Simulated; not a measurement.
Input and command of a calculation (plane waves; scalar-relativistic PAW potentials unless the input names others):

```yaml
crystal:
  lattice:
    - [-4.9457302919, 4.9457302919, 1.7220282301]
    - [4.9457302919, -4.9457302919, 1.7220282301]
    - [4.9457302919, 4.9457302919, -1.7220282301]
  atoms:
    - { symbol: Xx, position: [0.0, 0.0, 0.0] }
    - { symbol: Ta, position: [0.3684606386, 0.3057631402, 0.6742237789] }
    - { symbol: Ta, position: [0.3057631402, 0.6315393614, 0.9373025016] }
    - { symbol: Ta, position: [0.6315393614, 0.6942368598, 0.3257762211] }
    - { symbol: Ta, position: [0.6942368598, 0.3684606386, 0.0626974984] }
    - { symbol: As, position: [0.2847981494, 0.0521506154, 0.3369487648] }
    - { symbol: As, position: [0.0521506154, 0.7152018506, 0.7673524661] }
    - { symbol: As, position: [0.7152018506, 0.9478493846, 0.6630512352] }
    - { symbol: As, position: [0.9478493846, 0.2847981494, 0.2326475339] }
basis:
  ecutwfc: 420
kpoints:
  mp_grid: { grid: [12, 12, 12] }
hamiltonian:
  xc: pbe
scf:
  occupations: { method: gaussian, width: 0.1 }
  max_iter: 80
output:
  forces: true
  eigenvalues: true
  stress: true
```

```bash
dft run input.yaml --threads 4 --pin off --max-ram 10240MiB --backend cpu --events-out ev --progress --plain --runs-dir out
```

Task: Will this input run?

Result: The program refuses it, because of an unknown element (crystal.atoms[0].symbol: "Ta" → "Xx"). With the sound run's settings it is accepted.

Abridged log:
```
Error: YAML parse error: error: line 7 column 17: `Xx` is not an element symbol (H … Og, case-exact)
 --> <input>:7:17
  |
5 |     - [4.9457302919, 4.9457302919, -1.7220282301]
6 |   atoms:
7 |     - { symbol: Xx, position: [0.0, 0.0, 0.0] }
  |                 ^ `Xx` is not an element symbol (H … Og, case-exact)
8 |     - { symbol: Ta, position: [0.3684606386, 0.3057631402, 0.6742237789] }
9 |     - { symbol: Ta, position: [0.3057631402, 0.6315393614, 0.9373025016] }
  |
```